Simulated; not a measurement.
HgBr2:

```
Hg Br
1.0
     2.31400   -3.40100    0.00000
     2.31400    3.40100    0.00000
     0.00000    0.00000   12.47600
Hg Br
2 4
Direct
  0.83130 0.16870 0.00410
  0.16870 0.83130 0.50410
  0.43630 0.56370 0.37330
  0.56370 0.43630 0.87330
  0.09940 0.90060 0.13460
  0.90060 0.09940 0.63460
```

```yaml
Program: an electronic-structure code
Task: single point
Functional: PBE
Potentials_or_basis: built-in PAW
Cutoff: "420 eV (not typed: the program's choice for these potentials)"
k_mesh: 7 × 7 × 3
Occupations: fermi-dirac, width 0.05 eV
Spin: no spin polarisation
```

On this cell: pressure 2.7 GPa; largest force 0.455 eV/Å; band gap on the k mesh 2.56 eV, indirect (least direct gap 2.58 eV).

The same run follows on a disturbed copy (atoms moved at random, drawn with an rms of 0.05 Å):

```
Hg Br
1.0
     2.31400   -3.40100    0.00000
     2.31400    3.40100    0.00000
     0.00000    0.00000   12.47600
Hg Br
2 4
Cartesian
  2.3002 -2.2663 0.0459
  2.3123 2.2104 6.3293
  2.3236 0.4049 4.6916
  2.3338 -0.4313 10.9321
  2.2889 2.7331 1.6527
  2.2723 -2.7099 7.8882
```

What does the disturbed cell give?

The energy moves by +7.9 meV/atom; pressure 3.4 GPa; largest force 0.813 eV/Å; band gap on the k mesh 2.60 eV, indirect (least direct gap 2.62 eV).

Forces in eV/Å, atoms in the order of the input:
```
Hg   0.004  0.100 -0.057
Hg  -0.010  0.047 -0.051
Br  -0.023 -0.358 -0.439
Br  -0.026  0.418 -0.558
Br   0.020 -0.528  0.619
Br   0.035  0.321  0.486
```

Stress tensor (GPa, compression positive):
```
 1.97  0.00  0.10
 0.00  4.37 -0.32
 0.10 -0.32  3.71
```

Caveats: odd divisions of the mesh miss points on the zone boundary, where band edges often lie, so the gap on the mesh can be too wide; spin-orbit coupling is left out, which moves the levels of the heavy elements; this functional lacks dispersion, which binds the layers, so the pressure and a relaxed spacing across them are unreliable (some runs).

A k mesh can miss the band edges.

Of two timed runs behind this (PBE single point; inputs of 6 atoms), the shorter took 12 s of wall time and the longer 18 s, on 2 threads of Arm Neoverse V2. Launch command: `dft run input.yaml --threads 2 --pin off --max-ram 5120MiB --backend cpu --events-out ev --progress --plain --runs-dir out`. The hosts were shared, and the program was a development build.
